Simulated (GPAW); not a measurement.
## Equation of state of Ti3Sn under PBEsol

```
Sn Ti
1.0
     4.15693    0.00000    0.00000
     0.00000    4.15693    0.00000
     0.00000    0.00000    4.15693
Sn Ti
1 3
Cartesian
  0.0000 0.0000 0.0000
  0.0000 2.0785 2.0785
  2.0785 0.0000 2.0785
  2.0785 2.0785 0.0000
```

Measurements of this composition are mostly on another form, of space group No. 194.

The cell was scaled at fixed shape and fractions and run with GPAW, PAW data sets generated for this functional, cutoff 600 eV; PBEsol, k mesh 7 × 7 × 7 on the cell of 4 atoms, fermi-dirac occupations of 0.05 eV, no spin polarisation, no spin-orbit coupling. Energies are those that the program minimises, any entropy of the smearing included. For a metal such a mesh isn't converged to the digits shown.

```tsv
V (Å³/atom)	energy over the lowest row (meV/atom)
16.8805	6.73
17.2397	0.35
17.5988	0.00
17.9580	?
18.3172	15.10
18.6763	29.55
19.0355	47.97
```

Task: Fit the third-order Birch-Murnaghan form, give V0, B0 and B′, and predict the energy left open.

Result: With y = (V0/V)^(2/3), E = E0 + (9 V0 B0/16) [(y - 1)³ B′ + (y - 1)² (6 - 4y)]. Least squares through the rows shown give V0 = 17.4394 Å³/atom, E0 = -0.55 meV, B0 = 123.3 GPa (1 eV/Å³ = 160.218 GPa) and B′ = 4.04, with a largest miss of 0.02 meV. At V = 17.9580 the form with these constants gives 5.10 meV; the run gave 5.11 meV an atom.

Run time: the PBEsol equation of state behind this (4 atoms in its input) took 5.1 min of wall time on one thread of Arm Neoverse V1. The host was shared, so the time is rough.
